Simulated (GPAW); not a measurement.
Crystal: Sb.

```xyz
2
Lattice="3.3545 0.0000 0.0000 -1.6773 2.9051 0.0000 0.0000 0.0000 5.4702" Properties=species:S:1:pos:R:3 pbc="T T T"
Sb    1.6773    0.9684    4.1026
Sb    0.0000    1.9367    1.3675
```

This isn't the form of Sb at room conditions, which is rhombohedral.

```yaml
Program: GPAW 26.7.0
Task: relaxation of cell and atoms
Functional: PBEsol
Potentials_or_basis: PAW data sets generated in the run's folder for this functional
Cutoff: 600 eV
Basis: pw
k_mesh: 7 × 7 × 4
Occupations: fermi-dirac, width 0.05 eV
Spin: no spin polarisation
```

At the start: pressure -1.6 GPa; volume 26.65 Å³/atom.

Q: How do energy, volume and symmetry change on relaxing?

A: Over 5 steps the energy falls by 4.5 meV/atom and the volume is 26.02 Å³/atom (-2.4 %); space group P6_3/mmc (No. 194, to 0.05 Å).

Step by step:
| step | energy change (eV) | largest force (eV/Å) | pressure (GPa) | volume (Å³) |
| --- | --- | --- | --- | --- |
| 1 | 0.0000 | 0.0000 | -1.61 | 53.31 |
| 2 | -0.0031 | 0.0000 | -1.25 | 53.00 |
| 3 | -0.0086 | 0.0000 | 0.15 | 51.88 |
| 4 | -0.0087 | 0.0001 | 0.10 | 51.92 |
| 5 | -0.0091 | 0.0000 | -0.04 | 52.04 |

Final structure:
```xyz
2
Lattice="3.3427 0.0000 0.0000 -1.6713 2.8948 0.0000 0.0000 0.0000 5.3775" Properties=species:S:1:pos:R:3 pbc="T T T"
Sb    1.6713    0.9649    4.0331
Sb    0.0000    1.9299    1.3444
```

Caveat: the real-space grid changes only in steps as the cell moves.

Run time: the PBEsol cell relaxation behind this (2 atoms in its input) took 78 s of wall time on one thread of Arm Neoverse V1. The host was shared, so the time is rough.
